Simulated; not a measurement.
## HgH2SO5 — field gradients at the nuclei

The cell is a Materials Project structure (computed, not necessarily an observed phase).

Space group Pna2_1 (No. 33); a = 8.0535, b = 9.1350, c = 5.5531 Å.

| site | Wyckoff | site symmetry | x | y | z |
| --- | --- | --- | --- | --- | --- |
| Hg | 4a | 1 | 0.3674 | 0.7074 | 0.7512 |
| H5 | 4a | 1 | 0.3002 | 0.0063 | 0.7515 |
| H9 | 4a | 1 | 0.4707 | 0.9870 | 0.8871 |
| S | 4a | 1 | 0.4075 | 0.3586 | 0.7500 |
| O17 | 4a | 1 | 0.3809 | 0.2667 | 0.5294 |
| O18 | 4a | 1 | 0.8806 | 0.2336 | 0.9702 |
| O25 | 4a | 1 | 0.2776 | 0.4800 | 0.7501 |
| O29 | 4a | 1 | 0.4075 | 0.9544 | 0.7444 |
| O33 | 4a | 1 | 0.5755 | 0.4202 | 0.7501 |

One atom of each set is listed.

Method: Kohn–Sham DFT, r2SCAN, plane waves and PAW, scalar-relativistic, 500 eV cutoff, Γ-centred 3×3×5 k-points, Fermi–Dirac smearing 0.02 eV.

V_zz is the principal component of the electric field gradient with the largest magnitude, η = (V_xx − V_yy)/V_zz and C_Q = eQV_zz/h.

201Hg: I = 3/2, Q = 387.0 mb; 2H: I = 1, Q = 2.858 mb; ³³S: I = 3/2, Q = -69.40 mb; O-17: I = 5/2, Q = -25.58 mb. Q values from Pyykkö, Mol. Phys. 116, 1328 (2018).

```json
{"site": "Hg", "atoms": "4", "first shell": "6 O at 2.20–2.59 Å", "V_zz (10²¹ V/m²)": "-26.6", "η": "0.27", "C_Q (MHz)": "-249"}
{"site": "H5", "atoms": "4", "first shell": "1 O at 0.99 Å; also 1 O at 1.93 Å", "V_zz (10²¹ V/m²)": "3.38", "η": "0.11", "C_Q (MHz)": "0.234"}
{"site": "H9", "atoms": "4", "first shell": "1 O at 0.99 Å; also 1 O at 2.28 Å", "V_zz (10²¹ V/m²)": "3.45", "η": "0.10", "C_Q (MHz)": "0.239"}
{"site": "S", "atoms": "4", "first shell": "4 O at 1.47–1.52 Å", "V_zz (10²¹ V/m²)": "1.31", "η": "0.83", "C_Q (MHz)": "-2.19"}
{"site": "O17", "atoms": "4", "first shell": "1 S at 1.50 Å; also 2 Hg at 2.56–2.58 Å", "V_zz (10²¹ V/m²)": "14.22", "η": "0.31", "C_Q (MHz)": "-8.79"}
{"site": "O18", "atoms": "4", "first shell": "1 S at 1.50 Å; also 2 Hg at 2.57–2.59 Å", "V_zz (10²¹ V/m²)": "14.17", "η": "0.29", "C_Q (MHz)": "-8.76"}
{"site": "O25", "atoms": "4", "first shell": "1 S at 1.52 Å, 1 Hg at 2.20 Å, angle 117°", "V_zz (10²¹ V/m²)": "14.75", "η": "0.62", "C_Q (MHz)": "-9.13"}
{"site": "O29", "atoms": "4", "first shell": "2 H at 0.99 Å, 1 Hg at 2.28 Å", "V_zz (10²¹ V/m²)": "-12.72", "η": "0.72", "C_Q (MHz)": "7.87"}
{"site": "O33", "atoms": "4", "first shell": "1 S at 1.47 Å; also 1 H at 1.93 Å, 3 Hg at 3.04–3.11 Å", "V_zz (10²¹ V/m²)": "13.57", "η": "0.01", "C_Q (MHz)": "-8.39"}
```

At O17, O18 and O33 V_zz points along its bond to S (within 3°) in each case. At H5 and H9 V_zz points along its bond to O (within 2°) in each case.

At this cell the principal stresses reach 5 GPa in size with r2SCAN, which can matter for small gradients. The largest force is 0.6 eV/Å, so the atoms aren't at the calculated equilibrium and relaxing them would move these values. Spin–orbit coupling is left out, which by the program's warning shifts gradients at and beside heavy atoms such as Hg by some per cent, and by up to a factor of two. The lattice is static: at room temperature water may turn and average the couplings of its hydrogen.

Run time: the run behind this (36 atoms in its input) needed 4.8 min (wall time) on one thread of Arm Neoverse V1. Command: `dft run input.yaml --threads 1 --pin off --max-ram 2560MiB --backend cpu --events-out ev --progress --plain --runs-dir out`. The host was shared, and the program was a development build.
